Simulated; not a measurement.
## WO3: do the settings matter for the field gradients?

This input was run with an electronic-structure code:

```yaml
crystal:
  lattice:
    - [7.298, 0.0, 0.0]
    - [-3.649, 6.3202533968, 0.0]
    - [0.0, 0.0, 3.899]
  atoms:
    - { symbol: W, position: [0.5, 0.0, 0.0] }
    - { symbol: W, position: [0.5, 0.5, 0.0] }
    - { symbol: W, position: [0.0, 0.5, 0.0] }
    - { symbol: O, position: [0.5, 0.0, 0.5] }
    - { symbol: O, position: [0.5, 0.5, 0.5] }
    - { symbol: O, position: [0.0, 0.5, 0.5] }
    - { symbol: O, position: [0.2115666284, 0.4231332567, 0.0] }
    - { symbol: O, position: [0.7884333716, 0.2115666284, 0.0] }
    - { symbol: O, position: [0.5768667433, 0.7884333716, 0.0] }
    - { symbol: O, position: [0.7884333716, 0.5768667433, 0.0] }
    - { symbol: O, position: [0.2115666284, 0.7884333716, 0.0] }
    - { symbol: O, position: [0.4231332567, 0.2115666284, 0.0] }
kpoints:
  mp_grid: { grid: [1, 1, 2] }
scf:
  occupations: { method: fermi_dirac, width: 0.02 }
hamiltonian:
  xc: pbe
  pseudopotentials: { kind: paw }
output:
  forces: true
  stress: true
  populations: true
  efg: { quadrupole_moments_barn: { O: -0.02558 }, contact_densities: true }
total_charge: -1
```

```sh
dft run input.yaml --threads 1 --pin off --max-ram 2560MiB --backend cpu --events-out ev --progress --plain --runs-dir out
```

It converged. Of its output the block on the nuclei alone is shown, without the SCF iterations, energies, forces and stress (one atom of each set):

```
--- PAW observables at the nuclei: V_zz in 10²¹ V/m², potentials from the cell's mean, atoms counted from 1 ---
  atom   1  W  V_zz =   +11.892538   η = 0.8383   by run symmetry: allowed
            electrostatic potential = -14798.816877 V   contact ρ = 8822084.434140 e/Å³
  atom   4  O  V_zz =    +1.509612   η = 0.1215   by run symmetry: allowed   C_q = -0.9337 MHz
            electrostatic potential = -622.726897 V   contact ρ = 2155.533644 e/Å³
  atom   7  O  V_zz =    +2.766887   η = 0.0442   by run symmetry: allowed   C_q = -1.7114 MHz
            electrostatic potential = -622.276612 V   contact ρ = 2156.055711 e/Å³
```

Task: Can these gradients be trusted, and how do they compare with a run on standard settings?

Result: Not as converged values. Against the standard input the change is `total_charge`: not typed → -1; `kpoints.mp_grid.grid`: [4, 4, 6] → [1, 1, 2]. A site carries the number of its first atom; V_zz in 10²¹ V/m².

```tsv
site	V_zz standard	η standard	V_zz here	η here
W	18.84	0.51	11.89	0.84
O4	4.43	0.02	1.51	0.12
O7	2.00	0.14	2.77	0.04
```

The largest change of V_zz along a kept axis is on W, from 18.84 to 11.89. In per cent, |V_zz| changes by -37 on W, -66 on O (all sites that start above 2). On W V_xx and V_yy change places (or their axes turn by over 50°), so the two values of η hide a larger change. On O7 the largest principal value lies along another axis in the second run, so the two V_zz can't be compared directly. The changed cell holds a charge of -1 on a uniform background, so it isn't the neutral crystal. It has an odd number of electrons and no spin polarisation, so the extra carrier is shared by both spins and spread out, where a real one carries spin and can localise. The gap no longer holds the Fermi energy in the changed run, so its gradients also hang on the k-mesh and the smearing. In the changed run the k-mesh is coarser than the standard one, so its values aren't converged ones.

On the reference run: At this cell the PBE pressure is 3.0 GPa (principal stresses up to 9 GPa in size), so it isn't the equilibrium cell of PBE. Without spin–orbit coupling the gradients at and beside W can be off by some per cent, at some sites by more.

Cost: of two timed runs behind this (inputs of 12 atoms), the shorter took 4.7 s of wall time and the longer 19 s, on one thread of Arm Neoverse V2. The hosts were shared, so the times are rough. The program was a development build.
